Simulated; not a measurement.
Ca3PbO under strain

All numbers below come from DFT PBEsol, scalar-relativistic, plane waves, PAW. Settings: 420 eV cutoff, 8×8×8 k-mesh, Gaussian smearing of 0.10 eV, no spin polarisation.

Reference structure (relaxed):

```xyz
5
Lattice="4.7994 0.0000 0.0000 0.0000 4.7994 0.0000 0.0000 0.0000 4.7994" Properties=species:S:1:pos:R:3 pbc="T T T"
Ca    0.0000    2.3997    2.3997
Ca    2.3997    0.0000    2.3997
Ca    2.3997    2.3997    0.0000
Pb    0.0000    0.0000    0.0000
O     2.3997    2.3997    2.3997
```

Deformation: uniaxial strain along a, with the lengths of b and c and the atoms relaxed and the angles held, all within the symmetry that the strain leaves. Energies are extrapolated to zero smearing.

Spin–orbit coupling is left out, which can shift energies with elements as heavy as these.

| strain (%) | ΔE (meV/atom) | a (Å) | b (Å) | c (Å) |
| --- | --- | --- | --- | --- |
| -3.0 | 6.9 | 4.655 | 4.832 | 4.832 |
| -2.0 | 3.0 | 4.703 | 4.820 | 4.820 |
| -1.0 | 0.7 | 4.751 | 4.809 | 4.809 |
| +0.0 | 0.0 | 4.799 | 4.799 | 4.799 |
| +1.0 | 0.7 | 4.847 | 4.790 | 4.790 |
| +2.0 | 2.6 | 4.895 | 4.780 | 4.780 |
| +3.0 | 5.7 | 4.943 | 4.772 | 4.772 |

(1) What stiffness (1/V) d²E/dε² at zero strain does a cubic fit over all points give?

(2) How does the free axis b answer a small strain?

## Answers

(1) A cubic fit gives (1/V) d²E/dε² = 102 GPa at zero strain (Young's modulus along this axis, angles held).

(2) Between the innermost points its strain is -0.20 times the applied one.

Wall-clock times with 5 atoms in the input, where recorded: PBEsol single point, 7.7 s; PBEsol cell relaxation (6 runs), 48 to 65 s each. They ran on one thread of Arm Neoverse V1. Launch command: `dft run input.yaml --threads 1 --pin off --max-ram 2560MiB --backend cpu --events-out ev --progress --plain --runs-dir out`. The times give a sense of scale, and aren't a controlled comparison. The hosts were shared, and the program was a development build.
